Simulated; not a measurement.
## Mn on a Sn site in SnS

These are results of an electronic-structure code, DFT PBE, scalar-relativistic, plane waves, PAW, not measurements. (420 eV cutoff, 2×2×2 k-mesh, shifted by half a step, Gaussian smearing of 0.02 eV, collinear spin)

Host crystal, relaxed:

```xyz
4
Lattice="2.0587 -5.9157 0.0000 2.0587 5.9157 0.0000 0.0000 0.0000 4.1206" Properties=species:S:1:pos:R:3 pbc="T T T"
Sn    2.0587   -4.3946    3.0904
Sn    2.0587    4.3946    1.0301
S     2.0587   -1.7948    3.0904
S     2.0587    1.7948    1.0301
```

Supercell of 40 atoms, rows in host cell vectors: 0 -1 -2; -1 0 -2; 2 2 -2. Atoms relax at the host's cell from a start displaced at random by 0.05 Å near the defect, so other minima may exist. The cell is small, so energies carry finite-size errors of tenths of an eV. The host's Kohn–Sham gap is 0.38 eV.

Defect: Mn on a Sn site, charge 0.

Command:

```bash
dft run input.yaml --threads 4 --pin off --max-ram 10240MiB --backend cpu --events-out ev --progress --plain --runs-dir out
```

The input:

```yaml
crystal:
  lattice:
    - [-2.0586661408, -5.9156693508, -8.2411843214]
    - [-2.0586661408, 5.9156693508, -8.2411843214]
    - [8.2346645631, 0.0, -8.2411843214]
  atoms:
    - { symbol: Mn, position: [0.914126076, 0.1746257227, 0.5234995736], spin: 4.0 }
    - { symbol: Sn, position: [0.7214396006, 0.9785603994, 0.425] }
    - { symbol: Sn, position: [0.5214396006, 0.7785603994, 0.325] }
    - { symbol: Sn, position: [0.3214396006, 0.5785603994, 0.225] }
    - { symbol: Sn, position: [0.1214396006, 0.3785603994, 0.125] }
    - { symbol: Sn, position: [0.9214396006, 0.1785603994, 0.025] }
    - { symbol: Sn, position: [0.7214396006, 0.9785603994, 0.925] }
    - { symbol: Sn, position: [0.5214396006, 0.7785603994, 0.825] }
    - { symbol: Sn, position: [0.3214396006, 0.5785603994, 0.725] }
    - { symbol: Sn, position: [0.1214396006, 0.3785603994, 0.625] }
    - { symbol: Sn, position: [0.2785603994, 0.0214396006, 0.575] }
    - { symbol: Sn, position: [0.0785603994, 0.8214396006, 0.475] }
    - { symbol: Sn, position: [0.8785603994, 0.6214396006, 0.375] }
    - { symbol: Sn, position: [0.6785603994, 0.4214396006, 0.275] }
    - { symbol: Sn, position: [0.4785603994, 0.2214396006, 0.175] }
    - { symbol: Sn, position: [0.2785603994, 0.0214396006, 0.075] }
    - { symbol: Sn, position: [0.0785603994, 0.8214396006, 0.975] }
    - { symbol: Sn, position: [0.8785603994, 0.6214396006, 0.875] }
    - { symbol: Sn, position: [0.6785603994, 0.4214396006, 0.775] }
    - { symbol: Sn, position: [0.4785603994, 0.2214396006, 0.675] }
    - { symbol: S, position: [0.7049975393, 0.4009497569, 0.5227965819] }
    - { symbol: S, position: [0.5016956412, 0.1983043588, 0.425] }
    - { symbol: S, position: [0.3016956412, 0.9983043588, 0.325] }
    - { symbol: S, position: [0.1016956412, 0.7983043588, 0.225] }
    - { symbol: S, position: [0.9016956412, 0.5983043588, 0.125] }
    - { symbol: S, position: [0.7016956412, 0.3983043588, 0.025] }
    - { symbol: S, position: [0.5016956412, 0.1983043588, 0.925] }
    - { symbol: S, position: [0.3016956412, 0.9983043588, 0.825] }
    - { symbol: S, position: [0.1016956412, 0.7983043588, 0.725] }
    - { symbol: S, position: [0.9016956412, 0.5983043588, 0.625] }
    - { symbol: S, position: [0.4983043588, 0.8016956412, 0.575] }
    - { symbol: S, position: [0.2983043588, 0.6016956412, 0.475] }
    - { symbol: S, position: [0.0965328884, 0.4085975548, 0.3673028935] }
    - { symbol: S, position: [0.899084675, 0.2002885096, 0.274428417] }
    - { symbol: S, position: [0.6983043588, 0.0016956412, 0.175] }
    - { symbol: S, position: [0.4983043588, 0.8016956412, 0.075] }
    - { symbol: S, position: [0.2983043588, 0.6016956412, 0.975] }
    - { symbol: S, position: [0.0983043588, 0.4016956412, 0.875] }
    - { symbol: S, position: [0.900064953, 0.1971029811, 0.7756108422] }
    - { symbol: S, position: [0.6965356376, 0.0050658129, 0.6749434981] }
  host:
    lattice:
      - [2.0586661408, -5.9156693508, 0.0]
      - [2.0586661408, 5.9156693508, 0.0]
      - [0.0, 0.0, 4.1205921607]
    atoms:
      - { symbol: Sn, position: [0.8714396006, 0.1285603994, 0.75] }
      - { symbol: Sn, position: [0.1285603994, 0.8714396006, 0.25] }
      - { symbol: S, position: [0.6516956412, 0.3483043588, 0.75] }
      - { symbol: S, position: [0.3483043588, 0.6516956412, 0.25] }
basis:
  ecutwfc: 420
  xc_grid: 2
kpoints:
  mp_grid: { grid: [2, 2, 2], shift: [0.5, 0.5, 0.5] }
hamiltonian:
  xc: pbe
scf:
  occupations: { method: gaussian, width: 0.02 }
output:
  forces: true
  stress: false
  eigenvalues: true
  populations: true
  charged_corrections: { defect_position: [0.9214396, 0.1785604, 0.525] }
  write_density: true
  write_potential: true
  elf: true
  volumetric_format: npy
magnetization:
  spin_polarized: true
relax:
  adjacent_minimum: "off"
  f_tol: 0.025
  max_steps: 45
```

From the output:

```
Warning: RAYON_NUM_THREADS=4 ignored (pool sized by the plan → 4); use --threads N
Crystal: 40 atoms, lattice volume = 1003.643 Å³
Basis set: ecut = 420 eV, 19627 PW (Γ), exchange–correlation on 144×144×160 points (8 copies of the dense FFT grid, shifted against one another)
Bands: 243, of which v1, the nominal top of the filled ones, is band 201 counted from 1 (200 counted from 0)
Symmetry: 1 space group operations
Space group: P1 (ITA 1), of the structure as read, at distance tolerance 1.0e-4 Å
k-points: 4 of 8 (time reversal used)
relax step   1: F+E_penalty+E_count = -136416.53249411 eV  Δ(F+E_penalty+E_count) = +0.000e0 eV  max|allowed force component| = 1.299e0 eV/Å  Δτ_max = 0.0000 Å
relax step   2: F+E_penalty+E_count = -136417.00883854 eV  Δ(F+E_penalty+E_count) = -4.763e-1 eV  max|allowed force component| = 4.711e-1 eV/Å  Δτ_max = 0.1945 Å
relax step   3: F+E_penalty+E_count = -136417.17945067 eV  Δ(F+E_penalty+E_count) = -1.706e-1 eV  max|allowed force component| = 3.202e-1 eV/Å  Δτ_max = 0.1996 Å
relax step   4: F+E_penalty+E_count = -136417.24704573 eV  Δ(F+E_penalty+E_count) = -6.760e-2 eV  max|allowed force component| = 2.735e-1 eV/Å  Δτ_max = 0.1931 Å
relax step   5: F+E_penalty+E_count = -136417.32217435 eV  Δ(F+E_penalty+E_count) = -7.513e-2 eV  max|allowed force component| = 3.575e-1 eV/Å  Δτ_max = 0.1872 Å
relax step   6: F+E_penalty+E_count = -136417.35120247 eV  Δ(F+E_penalty+E_count) = -2.903e-2 eV  max|allowed force component| = 1.647e-1 eV/Å  Δτ_max = 0.0509 Å
relax step   7: F+E_penalty+E_count = -136417.45607158 eV  Δ(F+E_penalty+E_count) = -1.049e-1 eV  max|allowed force component| = 1.412e-1 eV/Å  Δτ_max = 0.1426 Å
relax step   8: F+E_penalty+E_count = -136417.47815710 eV  Δ(F+E_penalty+E_count) = -2.209e-2 eV  max|allowed force component| = 1.108e-1 eV/Å  Δτ_max = 0.0459 Å
relax step   9: F+E_penalty+E_count = -136417.50983058 eV  Δ(F+E_penalty+E_count) = -3.167e-2 eV  max|allowed force component| = 7.909e-2 eV/Å  Δτ_max = 0.1440 Å
relax step  10: F+E_penalty+E_count = -136417.51764428 eV  Δ(F+E_penalty+E_count) = -7.814e-3 eV  max|allowed force component| = 5.377e-2 eV/Å  Δτ_max = 0.0316 Å
relax step  11: F+E_penalty+E_count = -136417.52246258 eV  Δ(F+E_penalty+E_count) = -4.818e-3 eV  max|allowed force component| = 2.181e-2 eV/Å  Δτ_max = 0.0376 Å
relax step  12: F+E_penalty+E_count = -136417.52246284 eV  Δ(F+E_penalty+E_count) = -2.625e-7 eV  max|allowed force component| = 2.182e-2 eV/Å  Δτ_max = 0.0000 Å
SCF converged after 3 iterations
Free energy (F): -136417.522463 eV
E sigma→0 (E₀):  -136417.522463 eV
Fermi energy:    8.072985 eV
```

The relaxation gained 0.99 eV in 12 steps. The run took 9.1 min on 4 threads of Intel(R) Xeon(R) 6975P-C (Granite Rapids), with other jobs on the host, peak memory 5 GiB.